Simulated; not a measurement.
BP (F-43m), a vibration from a frozen displacement

These are results of DFT r2SCAN, scalar-relativistic, plane waves, PAW, not measurements. Cutoff 500 eV, Γ-centred 6×6×6 k-points, Gaussian smearing of 0.05 eV. No spin polarisation. Energies are free energies at this smearing, counted from the undisturbed cell; pressure is positive in compression.

The undisturbed cell (relaxed at this level):

```xyz
8
Lattice="4.5365 0.0000 0.0000 0.0000 -4.5365 0.0000 0.0000 0.0000 -4.5365" Properties=species:S:1:pos:R:3 pbc="T T T"
B     0.0000    0.0000    0.0000
B     2.2683   -2.2683    0.0000
B     2.2683    0.0000   -2.2683
B     0.0000   -2.2683   -2.2683
P     3.4024   -3.4024   -3.4024
P     1.1341   -1.1341   -3.4024
P     1.1341   -3.4024   -1.1341
P     3.4024   -1.1341   -1.1341
```

Atom 5 (P) is moved by x along the Cartesian unit vector (-0.707, 0.707, 0.000); the cell and all other atoms stay fixed. The cell's volume is 93.36 Å³; the moved atoms weigh 30.974 u together and the others 136.161 u.

| x (Å) | ΔE (meV/cell) | total force on the moved atoms along the move (eV/Å) | pressure (GPa) |
| --- | --- | --- | --- |
| -0.2000 | 473.30 | 4.7724 | 1.0651 |
| -0.1000 | 117.56 | 2.3565 | 0.2633 |
| 0.0000 | 0.00 | 0.0000 | -0.0008 |
| 0.0500 | 29.34 | -1.1742 | 0.0652 |
| 0.1500 | 265.24 | -3.5539 | 0.5955 |

Task: What frequency belongs to this motion?

Result: The force constant is k = −dF/dx = 23.511 eV/Å², from the parabola through x = -0.1000, 0 and 0.0500. In every cell the moved atoms swing against the rest, so the mass is μ = m₁m₂/(m₁ + m₂) = 25.234 u, and ν̃ = 521.5 cm⁻¹ × √(|k|/μ) = 503 cm⁻¹. The pattern needn't be a normal mode: ν̃² is then a weighted mean of the squared nonzero frequencies at the zone centre of this cell, taken without macroscopic field, so it lies between the lowest and the highest of them.

Task: How far does the harmonic law reach?

Result: At x = -0.200 Å, kx²/2 = 470.23 meV against the computed 473.30 meV (+0.7 %): the well is still close to harmonic there.

Cost: 5 of the runs behind this (r2SCAN single point; inputs of 8 atoms) took 5.1 to 74 s of wall time each (median 57 s), on 1 to 2 threads of Arm Neoverse V2 or Intel Xeon at 2.5 GHz (Skylake/Cascade Lake). Launch command of the longest: `dft run input.yaml --threads 1 --pin off --max-ram 2560MiB --backend cpu --events-out ev --progress --plain --runs-dir out`. The hosts were shared, and the program was a development build.
